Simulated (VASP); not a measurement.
Results of a calculation; reference values are marked as such.
# Energy difference of two geometries: plain input against converged settings

Plain means here: the program's defaults. The error is the difference from a run with the tightest settings of the same material.

| Material | Functional | Tolerance | Energy difference: error (meV/atom) | Worst error over its tolerance |
|---|---|---|---|---|
| BAs (F-43m) | AM05 | energy difference within 0.5 meV/atom | 0.33 | 0.66 |
| CdTe (F-43m) | r2SCAN | energy difference within 2.5 meV/atom | 5.1 | 2 |
| AlN (Fm-3m) | PBE | energy difference within 0.5 meV/atom | 0.06 | 0.12 |
| Bi₂Se₃ (R-3m) | PBE | energy difference within 2.5 meV/atom | 0.4 | 0.17 |
| Pd (Fm-3m) | rSCAN | energy difference within 2.5 meV/atom | 6.0 | 2.4 |
| ZnS (P6_3mc) | PBE | energy difference within 0.5 meV/atom | 0.40 | 0.8 |
| GaAs (F-43m) | PBE | energy difference within 0.5 meV/atom | 1.41 | 2.8 |
| Au (Fm-3m) | AM05 | energy difference within 2.5 meV/atom | 8.2 | 3.3 |
| Co (P6_3/mmc) | LDA | energy difference within 0.5 meV/atom | 1.03 | 2.1 |
| K (Im-3m) | PBEsol | energy difference within 0.5 meV/atom | 2.39 | 4.8 |

6 of the 10 plain inputs miss the tolerance; the largest miss is K (Im-3m), at 4.8 times it.

Timing: 10 timed runs behind this needed 3.8 min to 2.1 h of wall time each (median 11 min), on 1 to 8 MPI ranks of various AMD EPYC and Intel Xeon processors. Of these: PBEsol relaxation, 6.3 min on one MPI rank; r2SCAN relaxation (2 atoms), 38 min on one MPI rank. The times give a sense of scale, and aren't a controlled comparison. The hosts were shared with other jobs, which can slow a run.
